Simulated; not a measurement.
**MnI2: the effect of functional**

Crystal: MnI2.

```
I Mn
1.0
     4.10378    0.00000    0.00000
    -2.05189    3.55398    0.00000
     0.00000    0.00000    6.72783
I Mn
2 1
Cartesian
  2.0519 1.1847 5.0459
  0.0000 2.3693 1.6820
  0.0000 0.0000 0.0000
```

The cell isn't the ideal one: volume scaled by 0.96.

Alike in all runs:

| Quantity | Value |
| --- | --- |
| Program | unnamed code |
| Task | single point |
| Potentials or basis | built-in PAW |
| k mesh | 7 × 7 × 4 |
| Occupations | fermi-dirac, width 0.05 eV |
| Spin | collinear spin, ferromagnetic start |
| Starting moments | [0.0, 0.0, 4.0] μB |

```csv
functional,cutoff,gap on the mesh (eV),pressure (GPa),largest force (eV/Å)
r2SCAN,500 eV (not typed: the program's choice for these potentials),1.99,0.9,0.17
LDA,420 eV (not typed: the program's choice for these potentials),0.75,-2.9,0.49
PBEsol,420 eV (not typed: the program's choice for these potentials),?,?,?
```

**Question.** What does the run with functional PBEsol give?

**Answer.** gap on the mesh 0.97 eV; pressure -1.3 GPa; largest force 0.36 eV/Å.

Caveats: odd divisions of the mesh miss points on the zone boundary, where band edges often lie, so the gap on the mesh can be too wide; spin-orbit coupling is left out, which moves the levels of the heavy elements; the cell's inner coordinates are idealised or old, which leaves forces on the atoms; the PAW data sets come from PBE, with cores solved anew for the run's functional, which leaves a small shift of forces and pressure; the magnetic or orbital state may not be the lowest (some runs); this functional lacks dispersion, which binds the layers, so the pressure and a relaxed spacing across them are unreliable (some runs).

A k mesh can miss the band edges.

Runs at the PBE level aren't shown here.

Wall times with 3 atoms in the input: LDA single point, 6.6 s; PBEsol single point, 10 s; r2SCAN single point, 23 s. They ran on 2 threads of Intel Xeon at 2.7 GHz. Launch command: `dft run input.yaml --threads 2 --pin off --max-ram 5632MiB --backend cpu --events-out ev --progress --plain --runs-dir out`. Each time covers all that its run computed. The hosts were shared with other jobs. The program was a development build.
